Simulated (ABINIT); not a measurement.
A run of ABINIT 10.8.3 (patched build) is set up as follows.

Contents of run.abi:

```
pp_dirpath "./"
pseudos "Sn.GGA_PBE-JTH.xml, Ge.GGA_PBE-JTH.xml"

structure "poscar:POSCAR"
natom 4

ecut 22.0
pawecutdg 44.0
pawxcdev 0

kptopt 1
ngkpt 9 9 9
nshiftk 1
shiftk 0.0 0.0 0.0

ixc 11

nband 34
occopt 3
tsmear 0.00183747

nstep 100
tolvrs 1.0e-9

iomode 3
prtwf 0
prteig 0
prtebands 0
enunit 2
prtden 1
prtvha 1
prtvclmb 1
prtpot 1
```

File POSCAR:

```
SnGe3
1.0
   -2.1820020000      2.1820020000      4.4496620000
    2.1820020000     -2.1820020000      4.4496620000
    2.1820020000      2.1820020000     -4.4496620000
Sn Ge
1 3
Direct
    0.0000000000      0.0000000000      0.0000000000  Sn
    0.5000000000      0.5000000000      0.0000000000  Ge
    0.2500000000      0.7500000000      0.5000000000  Ge
    0.7500000000      0.2500000000      0.5000000000  Ge
```

Potentials or basis: JTH PAW PBE v2.0.

Launch:

```console
$ abinit run.abi > log 2>&1
```

(1) Estimate the pressure.

(2) Estimate the band gap on the k mesh.

Answers

(1) 1.0 GPa.

(2) none (metal or under the smearing width).

Run time: the PBE single point behind this (4 atoms in its input) took 9.3 min on one thread of Arm Neoverse V2. The host was shared, so the time is rough.
